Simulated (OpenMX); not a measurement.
Input of an OpenMX 3.8.5 run:

File InTe.dat:

```
System.CurrrentDirectory             ./
System.Name                          InTe
DATA.PATH                            ./DFT_DATA13
level.of.stdout                      1
level.of.fileout                     0
Species.Number                       2
<Definition.of.Atomic.Species
  Te  Te7.0-s3p2d2f1         Te_PBE13
  In  In7.0-s3p2d2           In_PBE13
Definition.of.Atomic.Species>

Atoms.Number                         2
Atoms.SpeciesAndCoordinates.Unit     FRAC
<Atoms.SpeciesAndCoordinates
    1  Te    0.5023910000    0.5056380000    0.4926300000   8.000  8.000
    2  In    0.0002940000   -0.0120640000    0.0050460000   6.500  6.500
Atoms.SpeciesAndCoordinates>

Atoms.UnitVectors.Unit               Ang
<Atoms.UnitVectors
     0.0000000000    3.0800000000    3.0800000000
     3.0800000000    0.0000000000    3.0800000000
     3.0800000000    3.0800000000    0.0000000000
Atoms.UnitVectors>

scf.XcType                           GGA-PBE
scf.SpinPolarization                 off
scf.ElectronicTemperature            580.226
scf.energycutoff                     160.0
scf.maxIter                          100
scf.EigenvalueSolver                 band
scf.Kgrid                            9 9 9
scf.Mixing.Type                      rmm-diisk
scf.Init.Mixing.Weight               0.05
scf.Min.Mixing.Weight                0.001
scf.Max.Mixing.Weight                0.3
scf.Mixing.History                   25
scf.Mixing.StartPulay                8
scf.criterion                        1.0e-8
scf.stress.tensor                    on
MD.Type                              nomd
```

Potentials or basis: OpenMX 2013 PBE set, Te7.0-s3p2d2f1, In7.0-s3p2d2, grid cutoff 160 Ry.

The run is started by

```console
$ openmx InTe.dat -nt 1 > InTe.std
```

Question: What does it give for the band gap on the k mesh?

Answer: None (metal or under the smearing width).

Question: Estimate the Mulliken charges.

Answer: Te -0.35; In +0.35 e.

Caveat: the basis of atomic orbitals isn't converged, which shifts pressures, moduli and gaps. The run has no spin-orbit coupling, so splittings on Te are missing.

Time and hardware: the PBE single point behind this (2 atoms in its input) needed 53 s on one thread of Arm Neoverse V2. The host was shared with other jobs.
